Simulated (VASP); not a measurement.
Here is a VASP 6.6.1 calculation.

Contents of POSCAR:

```
TaC
1.0
    0.0000000000      2.2230000000      2.2230000000
    2.2230000000      0.0000000000      2.2230000000
    2.2230000000      2.2230000000      0.0000000000
Ta C
1 1
Direct
    0.0000000000      0.0000000000      0.0000000000
    0.5000000000      0.5000000000      0.5000000000
```

Contents of INCAR.step1:

```
PREC = Accurate ; ENCUT = 600
EDIFF = 1E-8 ; ISMEAR = 0
SIGMA = 0.02 ; LREAL = False
LASPH = True ; NELM = 60
ALGO = Fast ; ISIF = 3
LWAVE = False ; LCHARG = False
IBRION = 2 ; NSW = 40
EDIFFG = -0.002
```

INCAR.step2

```
PREC = Accurate ; ENCUT = 600
EDIFF = 1E-8 ; ISMEAR = 0
SIGMA = 0.02 ; LREAL = False
LASPH = True ; NELM = 60
ALGO = Fast ; ISIF = 2
LWAVE = False ; LCHARG = False
IBRION = 6 ; NFREE = 2
POTIM = 0.015 ; NSW = 1
```

File KPOINTS:

```
regular mesh
0
Gamma
  7 7 7
```

Potentials or basis: VASP PAW LDA potentials, release 64 (Ta_pv, C).

Command:

```console
$ cat potpaw_LDA.64/Ta_pv/POTCAR potpaw_LDA.64/C/POTCAR > POTCAR
$ cp INCAR.step1 INCAR
$ mpirun -np 1 vasp_std > vasp.out
$ cp CONTCAR POSCAR
$ cp INCAR.step2 INCAR
$ mpirun -np 1 vasp_std > vasp.out
```

(1) Predict the highest phonon frequency at Γ, LO-TO splitting left out.

(2) Estimate the relaxed cell.

(3) Estimate the space group after relaxing (to 0.05 Å).

(4) Estimate the relaxed volume.

## Answers

(1) 571 cm⁻¹.

(2) a = 3.126 Å, b = 3.126 Å, c = 3.126 Å, α = 60.00°, β = 60.00°, γ = 60.00°.

(3) Fm-3m (No. 225).

(4) 10.80 Å³/atom.

Run time: the LDA phonon run behind this needed 1.9 min of wall time on one MPI rank of AMD EPYC 7R43 (Zen 3). The host was shared with other jobs.
